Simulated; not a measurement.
Defects and dopants in HfSiO4

Calculated with a plane-wave PAW code (scalar-relativistic, PAW set soft_2), not measured. The host crystal, relaxed (Kohn–Sham gap 5.31 eV):

```xyz
12
Lattice="-3.3225 3.3225 3.0075 3.3225 -3.3225 3.0075 3.3225 3.3225 -3.0075" Properties=species:S:1:pos:R:3 pbc="T T T"
Hf    0.0000    0.0000    0.0000
Hf    0.0000    3.3225    1.5037
Si    3.3225    0.0000    1.5037
Si    0.0000    0.0000    3.0075
O     3.3225    2.0984   -1.0891
O     4.5465    0.0000    0.4147
O     2.0984    0.0000    0.4147
O     0.0000    1.2241    1.9184
O     2.0984    3.3225    1.0891
O     3.3225    1.2241    2.5928
O     3.3225   -1.2241    2.5928
O     1.2241    0.0000    4.0965
```

Atoms are relaxed in small periodic supercells at the host's cell. Formation energies are those of the neutral defect, with atoms from and to the elements' standard states and no corrections; they are left out where an element with a U changes, an open 4f shell is known to end too high at times, atoms moved far or the cell holds a carrier in a band. Levels (charge-transition levels between lowest states, in eV over the host's valence band top) are given only between neighbouring charges that were both run, relaxed alike and hold no carrier in the host's bands; gaps are mostly too small at this level of theory, and levels shift with them. Distances are those to the atoms of the nearest element, out to 1.25 times the shortest (mean and range); atoms of other elements can lie among them. They are left out where the atom moved off its site or the cell is too small to hold the shell. Moments under 0.05 μB aren't shown.

```csv
defect,method,host atoms,formation energy (eV),moment on the added atom (μB),"nearest element, host → defect (Å)",levels (eV),notes
V on a Hf site,PBE,36,5.63,0.90,8 O: 2.21 (2.14 to 2.28) → 2.15 (2.13 to 2.17),–,–
Ga on a Hf site,PBE,36,–,–,?,–,b
Ge on a Hf site,PBE,36,8.76,–,8 O: 2.21 (2.14 to 2.28) → 2.17 (2.12 to 2.23),–,–
As on a Hf site,PBE,36,9.97,0.08,8 O: 2.21 (2.14 to 2.28) → 2.22 (2.15 to 2.29),–,a
Se on an O site,PBE,36,7.65,–,1 Si: 1.64 → 2.08,–,–
Zr on a Hf site,PBE,36,0.13,–,8 O: 2.21 (2.14 to 2.28) → 2.21 (2.14 to 2.28),–,–
Nb on a Hf site,PBE,36,3.88,0.55,8 O: 2.21 (2.14 to 2.28) → 2.19 (2.15 to 2.23),(+1/0) 2.75,–
Sn on a Hf site,PBE,36,6.56,–,8 O: 2.21 (2.14 to 2.28) → 2.22 (2.14 to 2.29),–,–
Sb on a Hf site,PBE,36,8.07,0.10,8 O: 2.21 (2.14 to 2.28) → 2.26 (2.17 to 2.34),(+1/0) 1.25,a
```

Notes: a, the neutral cell has a partly filled level in the gap; b, the neutral cell holds a carrier in a band of the host.

Fill in the withheld row.

nearest element, host → defect (Å): 8 O: 2.21 (2.14 to 2.28) → 2.22 (2.12 to 2.32).

Among the PBE rows the formation energy rises in the order Zr on a Hf site (0.13), Nb on a Hf site (3.88), V on a Hf site (5.63), Sn on a Hf site (6.56), Se on an O site (7.65), Sb on a Hf site (8.07), Ge on a Hf site (8.76), As on a Hf site (9.97).

Caveats: atoms kept the symmetry of the start, so a distorted state could lie lower; small cells.

Cost: 31 of the runs behind this took 2.7 to 95 s of wall time each (median 13 s), on 8 threads of Arm Neoverse V1 or Arm Neoverse V2. For example: PBE single point (4 runs, 36 atoms), 2.7 to 5.1 s each; PBE cell relaxation (8 runs, 12 atoms), 4.9 to 13 s each; PBE relaxation (12 runs, 36 atoms), 9.4 to 58 s each; PBE phonon run (3 runs), 79 to 95 s each. Launch command: `dft run input.yaml --threads 8 --pin off --max-ram 16384MiB --backend cpu --events-out ev --progress --plain --runs-dir out`. The times give a sense of scale, and aren't a controlled comparison. The machines were shared, so the times are rough. The program was a development build.
